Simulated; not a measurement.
# Al3Cu2: do energies and stresses tell the same story?

The calculation used DFT PBE, scalar-relativistic, plane waves, PAW.

Cutoff 420 eV; k points 12×12×8 on the computed 5-atom cell (Γ-centred); Gaussian smearing, width 0.10 eV; no spin polarisation.

Relaxed cell: P-3m1, a = 4.143 Å, b = 4.143 Å, c = 5.040 Å, α = 90.00°, β = 90.00°, γ = 120.00°, 5 atoms in the primitive cell. Whether it is the stable form of this composition wasn't checked.

Energies at zero smearing and pressures from the stress tensor, at volumes with shape and atoms relaxed:
| V (Å³/atom) | E − E(first) (meV/atom) | P (GPa) |
| --- | --- | --- |
| 13.184 | 0.00 | 17.66 |
| 13.634 | -41.41 | 12.05 |
| 14.083 | -68.33 | 7.31 |
| 14.533 | -83.03 | 3.34 |
| 14.982 | -87.48 | 0.01 |
| 15.432 | -83.41 | -2.76 |
| 15.881 | -72.29 | -5.08 |
| 16.480 | -48.41 | -7.60 |

Problem. Check P = −dE/dV between neighbouring volumes, and get the bulk modulus from the pressures alone.

Solution. With 1 eV/Å³ = 160.2 GPa:
```csv
middle V (Å³/atom),−ΔE/ΔV (GPa),mean P (GPa)
13.409,14.763,14.852
13.858,9.596,9.680
14.308,5.240,5.325
14.757,1.584,1.674
15.207,-1.450,-1.373
15.656,-3.963,-3.917
16.181,-6.384,-6.338
```

The two differ by 0.09 GPa at most. The mean of two end pressures misses the average over a step by about ΔV² P″/12, up to 0.08 GPa here; with that taken off 0.04 GPa remains. The stress is the derivative of the free energy, not of the energy at zero smearing, and with free energies 0.01 GPa remains. Around V = 14.982 Å³/atom, the two neighbours give B = −V ΔP/ΔV = 14.982 × 6.09 / 0.899 = 101.6 GPa, against B0 = 100.9 GPa from the Birch–Murnaghan fit of the energies.

Wall-clock times with 5 atoms in the input, where recorded: PBE fixed-volume relaxation (7 runs), 23 to 41 s each on one thread of Intel Xeon 6975P-C (Granite Rapids); PBE cell relaxation, 40 s on 2 threads of Arm Neoverse V1; PBE single point, 71 s on one thread of Intel Xeon 6975P-C (Granite Rapids). The times give a sense of scale, and aren't a controlled comparison. The hosts were shared, so the times are rough. The program was a development build.
